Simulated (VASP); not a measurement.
The system is In2Au.

```
CELL_PARAMETERS angstrom
0.00000 3.28799 3.28799
3.28799 0.00000 3.28799
3.28799 3.28799 0.00000
ATOMIC_POSITIONS crystal
In 0.75000 0.75000 0.75000
In 0.25000 0.25000 0.25000
Au 0.00000 0.00000 0.00000
```

The cell is a database's computed one.

```yaml
Program: VASP 6.6.1
Task: relaxation of cell and atoms
Functional: PBEsol
Potentials_or_basis: VASP PAW PBE potentials, release 64 (In_d, Au)
Cutoff: 300 eV
k_mesh: 12 × 12 × 12
Occupations: gaussian, width 0.1 eV
Spin: no spin polarisation
```

At the start: pressure -1.6 GPa; volume 23.70 Å³/atom.

Problem. How do energy, volume and symmetry change on relaxing?

Solution. Over 3 steps the energy falls by 3.2 meV/atom and the volume is 23.08 Å³/atom (-2.6 %); space group Fm-3m (No. 225, to 0.05 Å).

The path:
```csv
step,energy change (eV),largest force (eV/Å),pressure (GPa),volume (Å³)
1,0.0000,0.0000,-1.62,71.09
2,-0.0086,0.0000,0.60,68.66
3,-0.0097,0.0000,0.01,69.24
```

Final structure:
```yaml
crystal:
  lattice:
    - [0.00000, 3.25924, 3.25924]
    - [3.25924, 0.00000, 3.25924]
    - [3.25924, 3.25924, 0.00000]
  atoms:
    - { symbol: In, position: [0.75000, 0.75000, 0.75000] }
    - { symbol: In, position: [0.25000, 0.25000, 0.25000] }
    - { symbol: Au, position: [0.00000, 0.00000, 0.00000] }
```

Caveat: the PAW data sets were made with another functional, which shifts forces and pressure a little.

The PBEsol cell relaxation behind this (3 atoms in its input) took 3.4 min of wall time on one MPI rank of AMD EPYC 7R43 (Zen 3). Launch command: `mpirun -np 1 vasp_std > vasp.out`. The host was shared with other jobs, which can slow a run.
